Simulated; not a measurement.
# NbRh under pressure

Theory: DFT PBEsol, scalar-relativistic, plane waves, PAW. Run with 420 eV cutoff, 14×14×12 k-mesh, Gaussian smearing of 0.10 eV, no spin polarisation.

Reference structure (relaxed):

```yaml
crystal:
  lattice:
    - [2.82744, 0.00000, 0.00000]
    - [0.00000, 2.82744, 0.00000]
    - [0.00000, 0.00000, 3.83415]
  atoms:
    - { symbol: Nb, position: [0.00000, 0.00000, 0.00000] }
    - { symbol: Rh, position: [0.50000, 0.50000, 0.50000] }
```

Cell and atoms are relaxed at each pressure within the symmetry of the start, at zero temperature, so transitions that lower the symmetry aren't seen. The k-mesh given is that at zero pressure and may differ at others. a, b and c are the lengths of the cell vectors above.

```
P (GPa) V (Å³/atom) V/V0  a (Å) b (Å) c (Å)
     -1        15.39  1.004  2.832  2.832  3.838
      0        15.33  1.000  2.827  2.827  3.834
      1        15.26  0.996  2.823  2.823  3.830
      4        15.08  0.984  2.811  2.811  3.818
     12        14.65  0.956  2.781  2.781  3.788
     25        14.07  0.918  2.740  2.740  3.747
     50        13.19  0.861  2.676  2.676  3.684
     90        12.20  0.796  2.599  2.599  3.612
```

Problem. What bulk modulus and pressure derivative fit these points?

Solution. A third-order Birch–Murnaghan fit gives B0 = 243 GPa and B0' = 4.2.

Problem. Which cell vector or vectors give way most up to 90 GPa?

Solution. a and b: the changes are a -8.1 %, b -8.1 %, c -5.8 %.

Run times: 8 of the runs behind this (inputs of 2 atoms) needed 30 to 46 s of wall time each (median 36 s), on one thread of Arm Neoverse V1 (where recorded). For example: PBEsol cell relaxation, 46 s. Launch command of the longest: `dft run input.yaml --threads 1 --pin off --max-ram 3072MiB --backend cpu --events-out ev --progress --plain --runs-dir out`. Some hosts were shared, and the program was a development build.
